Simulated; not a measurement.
# Contact densities of ScAg against volume

```
Sc Ag
1.0
     3.42110    0.00000    0.00000
     0.00000    3.42110    0.00000
     0.00000    0.00000    3.42110
Sc Ag
1 1
Cartesian
  1.7106 1.7106 1.7106
  0.0000 0.0000 0.0000
```

Atoms are numbered in the order listed.

Structure from Materials Project entry mp-11237 (possibly hypothetical), not relaxed further.

Computed with DFT, PBEsol, all-electron PAW with datasets made for the crystal, scalar-relativistic.

Settings: a Γ-centred 10×10×10 k mesh, Fermi–Dirac smearing of 0.05 eV, cutoff 260 eV (chosen by the program for this cell), no spin polarisation.

The contact density is the mean electron density over the nuclear volume; its changes follow the s electrons' response to bonding and compression. Changes below are taken from the unscaled cell, where it is 48475.4 e/Å³ at Sc1, 947042 e/Å³ at Ag2.

| V/V(cell) | P (GPa) | Δρ(0) Sc1 (e/Å³) | Δρ(0) Ag2 (e/Å³) |
| --- | --- | --- | --- |
| 0.9600 | 0.7 | ? | ? |
| 1.0000 | -2.8 | 0.00 | 0.00 |
| 1.0400 | -5.6 | ? | -4.15 |

Problem. What belongs in the row "0.9600", column "Δρ(0) Sc1 (e/Å³)"?

Solution. 0.28.

Problem. Give the missing entry: row "0.9600", column "Δρ(0) Ag2 (e/Å³)".

Solution. 4.48.

Problem. What belongs in the row "1.0400", column "Δρ(0) Sc1 (e/Å³)"?

Solution. -0.26.

The datasets are made afresh for each cell, so very small changes are uncertain.

Timing: 3 timed runs behind this (inputs of 2 atoms) needed 9.2 to 15 s of wall time each, on one thread (processor not recorded). Launch command: `dft run input.yaml --threads 1 --pin off --max-ram 2048MiB --backend cpu --events-out ev --progress --plain --runs-dir out`. The program was a development build.
